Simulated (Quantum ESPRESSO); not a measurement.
The system is NbC (Niobocarbide).

```
CELL_PARAMETERS angstrom
0.00000 2.23455 2.23455
2.23455 0.00000 2.23455
2.23455 2.23455 0.00000
ATOMIC_POSITIONS crystal
Nb 0.00000 0.00000 0.00000
C 0.50000 0.50000 0.50000
```

Base run:

```yaml
Program: Quantum ESPRESSO 7.5
Functional: PBE
Potentials_or_basis: PseudoDojo 0.4.1 SR PBE standard
Cutoff: 1116 eV
Density_cutoff: 4463 eV
k_mesh: 10 × 10 × 10
Occupations: fermi-dirac, width 0.05 eV
Spin: no spin polarisation
```

Its results: band gap on the k mesh none (metal or under the smearing width); pressure 3.4 GPa.

The run is repeated on the same cell with these changes: potentials or basis from PseudoDojo 0.4.1 SR PBE standard to SG15 PBE 1.2; cutoff from 1116 eV to 1197 eV; density cutoff from 4463 eV to 4789 eV; k mesh from 10 × 10 × 10 to 6 × 6 × 6. What comes out?

Band gap on the k mesh none (metal or under the smearing width); pressure 3.0 GPa.

Caveats: some runs use coarse meshes.

Wall-clock times with 2 atoms in the input: PBE single point, 5.7 s on 2 MPI ranks; PBE band structure, 41 s on one thread. They ran on Arm Neoverse V2. The times give a sense of scale, and aren't a controlled comparison. The hosts were shared with other jobs.
